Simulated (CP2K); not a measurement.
**Sn2Pt: equation of state with LDA**

Crystal: Sn2Pt.

```
Pt Sn
1.0
     4.54316    0.00000    0.00000
     2.27158    3.93449    0.00000
     2.27158    1.31150    3.70948
Pt Sn
1 2
Direct
  0.00000 0.00000 0.00000
  0.75000 0.75000 0.75000
  0.25000 0.25000 0.25000
```

```yaml
Program: CP2K 2026.2
Task: equation of state
Functional: LDA
Potentials_or_basis: GTH_POTENTIALS Pt GTH-PADE-q18, Sn GTH-PADE-q4; TZVP-MOLOPT-PBE-GTH basis
Density_cutoff: 6123 eV
k_mesh: 7 × 7 × 7
Occupations: fermi-dirac, width 0.0259 eV
Spin: no spin polarisation
SCF_solver: diagonalisation with k points
Quickstep_method: GPW
EPS_DEFAULT: 1.0E-9
EPS_SCF: 1.0E-6
MAX_SCF: 100
SCF_GUESS: ATOMIC
k_points_reduced_by_the_point_group: yes
Mesh_centred_on_Gamma: yes
CHOLESKY: OFF
EPS_EIGVAL: 1.0E-7
MIXING_METHOD: BROYDEN_MIXING
MIXING_ALPHA: 0.4
NBUFFER: 8
NGRIDS: 4
Basis_sets: Pt TZVP-MOLOPT-PBE-GTH-q18, Sn TZVP-MOLOPT-PBE-GTH-q4
Potentials: Pt GTH-PADE-q18 of GTH_POTENTIALS, Sn GTH-PADE-q4 of GTH_POTENTIALS
ADDED_MOS: "[15]"
REL_CUTOFF_Ry: 60 Ry
MIXING_BETA_1/bohr: 1.5 1/bohr
CUTOFF_of_the_grids: 450 Ry
```

The equilibrium volume is 21.10 Å³/atom and the bulk modulus is 134 GPa. The pressure derivative of the bulk modulus is 4.3.

Energy against volume, from the lowest point:
```tsv
volume (Å³/atom)	energy (meV/atom)
20.776	1.75
21.218	0.00
21.660	5.67
22.102	18.10
22.544	36.61
22.986	60.48
23.428	89.10
```

All runs of the series together: 3.4 min on 1 thread of Arm Neoverse V2 (shared host).

Caveat: the basis of atomic orbitals isn't converged, which shifts pressures, moduli and gaps. Zero-point motion and thermal expansion aren't in these numbers.
